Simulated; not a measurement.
BeAu (P2_13) under several functionals

**The experiment to reproduce.**

From “Fermi surface, possible unconventional fermions, and unusually robust resistive critical fields in the chiral-structured superconductor AuBe”, 2018, arxiv:1812.02830, for a bulk crystal of BeAu at 300 K: lattice constant a 4.659 Å.

Plane-wave DFT with scalar-relativistic PAW potentials. The same structure was relaxed (cell and atoms, symmetry kept) in separate runs at each level. No spin polarisation.

| level | cutoff (eV) | k mesh | V (Å³/atom) | a (Å) | B0 (GPa) |
| --- | --- | --- | --- | --- | --- |
| PBE+D3(BJ) | 420 | 8×8×8 | 12.558 | 4.649 | – |
| PBEsol | 420 | 8×8×8 | 12.640 | 4.659 | 166 |
| PBE | 420 | 8×8×8 | 13.075 | 4.712 | – |

Question: Where does LDA (420 eV, k mesh 8×8×8) fall?

Answer: V (Å³/atom) 12.324, a (Å) 4.620. Its volume is the smallest of the set. The usual order of volumes, LDA < PBEsol < PBE, holds here (12.324, 12.640, 13.075 Å³/atom). As a rule LDA overbinds; PBEsol, built on the gradient expansion of slowly varying densities, lies between LDA and PBE; PBE's stronger gradient term for exchange weakens bonds. Adding D3 to PBE changes the volume by -4.0 %; the term is attractive, so it pulls cells in. In metals the pairwise form ignores screening by the conduction electrons and often pulls in too far.

For PBE: Measured lattice constant a of BeAu: 4.659 Å (300 K; “Fermi surface, possible unconventional fermions, and unusually robust resistive critical fields in the chiral-structured superconductor AuBe”, 2018, arxiv:1812.02830). This calculation gives 4.712 Å (+1.1 %). The calculations are for 0 K without zero-point motion.

Spin–orbit coupling is left out, which can shift energies with elements as heavy as these.

Wall time of the runs with 8 atoms in the input, where recorded: PBEsol relaxation (4 runs), 20 to 41 s each; PBE+D3(BJ) cell relaxation, 45 s; PBE cell relaxation, 60 s; PBEsol cell relaxation, 62 s; LDA cell relaxation, 2.2 min. They ran on 2 threads of various Arm Neoverse and Intel Xeon processors. The times give a sense of scale, and aren't a controlled comparison. The hosts were shared, and the program was a development build.
